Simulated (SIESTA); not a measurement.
The system is Na3P.

```xyz
8
Lattice="4.9800 0.0000 0.0000 -2.4900 4.3128 0.0000 0.0000 0.0000 8.7970" Properties=species:S:1:pos:R:3 pbc="T T T"
P     2.4900    1.4376    6.5978
P     0.0000    2.8752    2.1993
Na    2.4900    1.4376    3.6683
Na    0.0000    2.8752    8.0668
Na    2.4900    1.4376    0.7302
Na    0.0000    2.8752    5.1287
Na    0.0000    0.0000    6.5978
Na    0.0000    0.0000    2.1993
```

Base run:

```yaml
Program: SIESTA 5.4.2
Functional: LDA
Potentials_or_basis: PseudoDojo 0.4 standard (LDA files)
Basis: DZP (energy shift 0.003 Ry; two zetas on semicore shells)
Grid_cutoff: 800 Ry
Energy_shift: 0.003 Ry
k_mesh: 6 × 6 × 3
Occupations: fermi-dirac, width 0.05 eV
Spin: no spin polarisation
```

Its results: band gap on the k mesh 0.35 eV, direct; pressure -1.8 GPa; largest force 0.140 eV/Å.

Q: The run is repeated on the same cell with these changes: functional from LDA to PBEsol; potentials or basis from PseudoDojo 0.4 standard (LDA files) to PseudoDojo 0.4 standard (PBEsol files). What comes out?

A: Band gap on the k mesh 0.42 eV, direct; pressure -0.4 GPa; largest force 0.142 eV/Å.

Caveats: the basis of atomic orbitals isn't converged, which shifts pressures, moduli and gaps.

Wall time of the runs with 8 atoms in the input: LDA band structure, 2.1 min; PBEsol band structure, 2.3 min. They ran on one thread of Arm Neoverse V1. Launch command of the longer: `siesta < Na3P.fdf > Na3P.out 2>&1`. The times give a sense of scale, and aren't a controlled comparison. The hosts were shared with other jobs.
